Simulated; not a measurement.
The following input was run with an electronic-structure code.

```yaml
crystal:
  lattice:
    - [4.2983181006, 0.0, 0.0]
    - [-2.1491590503, 3.7224526687, 0.0]
    - [0.0, 0.0, 7.0323638735]
  atoms:
    - { symbol: Sr, position: [0.0, 0.0, 0.0] }
    - { symbol: Cd, position: [0.3333333333, 0.6666666667, 0.6331] }
    - { symbol: Cd, position: [0.6666666667, 0.3333333333, 0.3669] }
    - { symbol: As, position: [0.3333333333, 0.6666666667, 0.2382] }
    - { symbol: As, position: [0.6666666667, 0.3333333333, 0.7618] }
basis:
  ecutwfc: 420
kpoints:
  mp_grid: { grid: [9, 9, 6] }
hamiltonian:
  xc: pbe
scf:
  occupations: { method: gaussian, width: 0.02 }
output:
  forces: true
  stress: true
  eigenvalues: true
  populations: true
```

It can be run as
```bash
dft run input.yaml --threads 1 --pin off --backend cpu --events-out ev --progress --plain --runs-dir out  # memory cap (--max-ram) not shown
```

The calculation used DFT PBE, scalar-relativistic, plane waves, PAW.

From the run's log, abridged:

```
Pseudopotentials: kind: paw
Pseudopotential: Sr, paw, valence charge 10, recommended cutoff 420 eV (normal)
Pseudopotential: Cd, paw, valence charge 20, recommended cutoff 420 eV (normal)
Pseudopotential: As, paw, valence charge 15, recommended cutoff 420 eV (normal)
Functional definition: PBE
Crystal: 5 atoms, lattice volume = 112.520 Å³
Basis set: ecut = 420 eV, 2189 PW (Γ), exchange–correlation on 60×60×96 points (8 copies of the dense FFT grid, shifted against one another)
Bands: 48, of which v1, the nominal top of the filled ones, is band 40 counted from 1 (39 counted from 0)
Symmetry: 12 space group operations
Space group: P-3m1 (ITA 164), of the structure as read, at distance tolerance 4.8e-5 Å
k-points: 62 of 486
Initial density: superposition of atomic densities (neutral atoms: chi_scale 0, normalization atom), corrected by the library's trained network
Initial wavefunctions: pseudopotential atomic-orbital guess
Functional: x = pbe(κ = 0.804, μ = 0.21951497), c = pbe(β = 0.06672455)
SCF iter   1: F=—  HF=-29768.016033 eV  |F-HF|=—  |Δ(HF+E_count)|=         —  Δρ=1.85e-3  dr2=1.84e-2  ethr=1.77e-3  ⟨swp⟩=8.0  Hψ=12620  notcnv=0  defer=2
SCF iter   2: F=—  HF=-29768.017423 eV  |F-HF|=—  |Δ(HF+E_count)|=   1.39e-3  Δρ=9.14e-4  dr2=1.09e-3  ethr=2.30e-5  ⟨swp⟩=2.8  Hψ=4637  notcnv=0  defer=160
SCF iter   3: F=—  HF=-29768.017448 eV  |F-HF|=—  |Δ(HF+E_count)|=   2.46e-5  Δρ=4.65e-4  dr2=3.04e-4  ethr=1.36e-6  ⟨swp⟩=2.3  Hψ=3656  notcnv=0  defer=160
SCF iter   4: F=—  HF=-29768.017509 eV  |F-HF|=—  |Δ(HF+E_count)|=   6.09e-5  Δρ=1.14e-4  dr2=1.90e-5  ethr=3.80e-7  ⟨swp⟩=2.2  Hψ=4152  notcnv=0  defer=160
SCF iter   5: F=—  HF=-29768.017495 eV  |F-HF|=—  |Δ(HF+E_count)|=   1.33e-5  Δρ=4.88e-5  dr2=3.26e-6  ethr=2.37e-8  ⟨swp⟩=2.0  Hψ=4806  notcnv=0  defer=160
SCF iter   6: F=—  HF=-29768.017497 eV  |F-HF|=—  |Δ(HF+E_count)|=   1.95e-6  Δρ=1.50e-5  dr2=3.43e-7  ethr=4.07e-9  ⟨swp⟩=2.0  Hψ=4800  notcnv=0  defer=160
SCF iter   7: F=-29768.017498 eV  HF=-29768.017498 eV  |F-HF|=2.31e-8  |Δ(HF+E_count)|=   2.23e-7  Δρ=6.71e-6  dr2=6.22e-8  ethr=1.25e-10  ⟨swp⟩=10.3  Hψ=13407  notcnv=0
SCF 1 converged in 7 iterations: F = -29768.017498 eV  dr2 = 6.22e-8
SCF converged after 7 iterations
Free energy (F): -29768.017498 eV
Harris-Foulkes:  -29768.017498 eV  (|F-HF|=2.31e-8)
Internal energy: -29768.017498 eV  (E = F + TS)
E sigma→0 (E₀):  -29768.017498 eV
Fermi energy:    12.489429 eV
--- Per-component energies (eV) ---
  E_band       = -1333.926865
  E_kinetic    = 1471.397237
  E_local      = -11292.684496  (includes V_loc(G=0)·N_el)
  E_nonlocal   = -1073.974870
  E_hartree    = 5493.312362
  E_xc         = -691.314966
  E_vxc        = -772.175376  (∫ρ·V_xc dr)
  E_paw        = -14529.532210  (= ΣΔE_a)
  E_vpaw       = -653.123845  (= ΣTr[D̂ρ^β])
  E_aug_tail   = 0.000041  (compensation charges beyond the density's cutoff)
  E_ewald      = -9145.220595
  E_smearing   =  0.000000  (= −TS)
--- Forces (eV/Å), atoms counted from 1 ---
  atom   1  Sr     0.00000000     0.00000000     0.00000000
  atom   2  Cd     0.00000000     0.00000000    -0.04722809
  atom   3  Cd     0.00000000     0.00000000     0.04722809
  atom   4  As     0.00000000     0.00000000     0.11599265
  atom   5  As     0.00000000     0.00000000    -0.11599265
--- Stress (GPa, compression-positive) ---
       10.971574       0.000000       0.000000
        0.000000      10.971574       0.000000
        0.000000       0.000000       9.898416
  P = ⅓ Tr σ = 10.6139 GPa (106.139 kbar)
--- Band table (eV; the first three rows and the last of 62) ---
  k-point 0: bands = ["-90.7338", "-90.7322", "-51.8019", "-51.7967", "-51.7967", "-51.7923", "-51.7883", "-51.7883", "-22.8867", "-22.8867", "-22.8867", "-22.8867", "-22.8835", "-22.8835", "-22.8744", "-22.8744", "-22.8741", "-22.8741", "-22.7334", "-5.0325", "-4.7850", "-4.7850", "0.2485", "1.0522", "2.8928", "2.8928", "2.9116", "2.9116", "3.3109", "3.3109", "3.4631", "3.6169", "3.6614", "3.6614", "6.7977", "10.6162", "10.6162", "11.8209", "12.1912", "12.1912", "12.7872", "13.2761", "14.5441", "14.9326", "14.9326", "16.2841", "16.2841", "16.9491"]
  k-point 1: bands = ["-90.7338", "-90.7322", "-51.8019", "-51.7967", "-51.7967", "-51.7923", "-51.7883", "-51.7883", "-22.8868", "-22.8868", "-22.8866", "-22.8866", "-22.8836", "-22.8834", "-22.8744", "-22.8744", "-22.8741", "-22.8741", "-22.7334", "-5.0341", "-4.7851", "-4.7851", "0.3059", "1.0122", "2.8900", "2.8900", "2.9142", "2.9142", "3.3134", "3.3134", "3.4313", "3.5387", "3.6586", "3.6586", "7.0350", "10.6819", "10.6819", "11.2392", "12.0444", "12.0444", "12.9269", "13.6688", "14.6616", "14.9984", "14.9984", "16.2559", "16.2559", "17.2274"]
  k-point 2: bands = ["-90.7338", "-90.7322", "-51.8019", "-51.7967", "-51.7967", "-51.7923", "-51.7883", "-51.7883", "-22.8868", "-22.8868", "-22.8866", "-22.8866", "-22.8836", "-22.8834", "-22.8744", "-22.8744", "-22.8741", "-22.8741", "-22.7334", "-5.0374", "-4.7851", "-4.7851", "0.4582", "0.8940", "2.8848", "2.8848", "2.9193", "2.9193", "3.2785", "3.3185", "3.3185", "3.4961", "3.6528", "3.6528", "7.5636", "10.4193", "10.8593", "10.8593", "11.7256", "11.7256", "12.9763", "14.0003", "15.0310", "15.0310", "15.3437", "16.5146", "16.5146", "17.3285"]
  k-point 61: bands = ["-90.7330", "-90.7330", "-51.8010", "-51.8010", "-51.7980", "-51.7888", "-51.7888", "-51.7874", "-22.9132", "-22.8868", "-22.8868", "-22.8867", "-22.8831", "-22.8831", "-22.8742", "-22.8740", "-22.8740", "-22.8740", "-22.6923", "-4.9793", "-4.9793", "-4.9162", "1.0229", "1.0229", "2.9888", "3.1291", "3.1751", "3.1751", "3.2637", "3.3562", "3.3562", "3.5422", "4.0519", "4.0519", "7.2390", "7.2390", "8.6687", "9.4327", "10.3206", "10.3206", "14.3214", "14.3214", "15.9891", "16.4700", "16.5901", "16.5901", "17.8990", "17.8990"]
--- Löwdin populations: 5 sites ---
  site symbol q [e]
     0     Sr      8.4027
     1     Cd     18.8160
     2     Cd     18.8160
     3     As     16.5831
     4     As     16.5831
  spilling = 0.009989 (of n_electrons = 80.000000)
```

The run converged.

Time and hardware: the PBE single point behind this (5 atoms in its input) took 42 s on one thread (processor not recorded). The program was a development build.
